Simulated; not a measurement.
Runs of the program on SnPt. The structure is hexagonal, space group P6_3/mmc (No. 194). Conventional cell: a = 4.101 Å, b = 4.101 Å, c = 5.441 Å, α = 90.00°, β = 90.00°, γ = 120.00°. Pt (site symmetry -3m) is surrounded by 2 Pt at 2.72 Å and 6 Sn at 2.73 Å. Sn (site symmetry -6m2) has 6 Pt at 2.73 Å as nearest neighbours.

```csv
level,potentials or basis,spin,k mesh,pressure (GPa)
r2SCAN,"all-electron LAPW, scalar-relativistic",off,8 × 8 × 5,(a)
PBEsol,"all-electron LAPW, scalar-relativistic",off,8 × 8 × 5,1.6
PBEsol,"all-electron LAPW, scalar-relativistic",off,6 × 6 × 4,(b)
LDA,"all-electron LAPW, scalar-relativistic",off,8 × 8 × 5,-1.7
PBEsol,"all-electron LAPW, relativistic spinors","SOC, no magnetisation",6 × 6 × 4,1.1
```

Alike in all rows: task band structure; cell as given; cutoff (eV) 262; smearing fermi-dirac 0.05 eV; basis error allowed 0.002 eV/atom.

Problem. Fill in the values left out.

Solution. (a) 3.7; (b) 1.5.

Caveats: the k mesh is thin for a metal, which can move the energy by tens of meV per atom (some runs).

Timing: 5 timed runs behind this (inputs of 4 atoms) took 31 s to 6.1 min of wall time each (median 34 s), on 2 threads of Arm Neoverse V2. The hosts were shared with other jobs. The program was a development build.
